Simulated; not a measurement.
YbSi2:

```
CELL_PARAMETERS angstrom
3.77100 0.00000 0.00000
-1.88550 3.26578 0.00000
0.00000 0.00000 4.09800
ATOMIC_POSITIONS crystal
Yb 0.00000 0.00000 0.00000
Si 0.66667 0.33333 0.50000
Si 0.33333 0.66667 0.50000
```

Base run:

```yaml
Program: an electronic-structure code
Functional: PBEsol
Potentials_or_basis: built-in PAW
Cutoff: 420 eV
Density_cutoff: 1680 eV
k_mesh: 8 × 8 × 7
Occupations: fermi-dirac, width 0.05 eV
Spin: collinear spin, ferromagnetic start
Starting_moments: "[1.0, 0.0, 0.0] μB"
Hubbard_terms: Yb f U = 5 eV
```

Its results: band gap on the k mesh none (metal or under the smearing width); pressure 13.5 GPa; net moment 0.00 μB per cell.

The run is repeated on the same cell with these changes: functional from PBEsol to r2SCAN; cutoff from 420 eV to 500 eV; density cutoff from 1680 eV to 2000 eV; hubbard terms from Yb f U = 5 eV to none; hubbard projectors from ortho-atomic (the default) to none. What comes out?

Band gap on the k mesh none (metal or under the smearing width); pressure 14.1 GPa; net moment 0.00 μB per cell.

Several settings changed at once, so the effect can't be laid on one alone.

Caveats: the magnetic or orbital state may not be the lowest; spin-orbit coupling is left out, which moves the levels of the heavy elements; the PAW data sets come from PBE, with cores solved anew for the run's functional, which leaves a small shift of forces and pressure; without U or exact exchange the f levels are misplaced, which can close gaps and shift moments and volumes (some runs).

Not every run made on this cell is shown here.

Of two timed runs behind this (inputs of 3 atoms), the shorter took 22 s of wall time and the longer 2.2 min, on 2 threads of Arm Neoverse V1 or Intel Xeon at 2.5 GHz (Skylake/Cascade Lake). For example: r2SCAN band structure, 22 s. Launch command: `dft run input.yaml --threads 2 --pin off --max-ram 5632MiB --backend cpu --events-out ev --progress --plain --runs-dir out`. The hosts were shared with other jobs. The program was a development build.
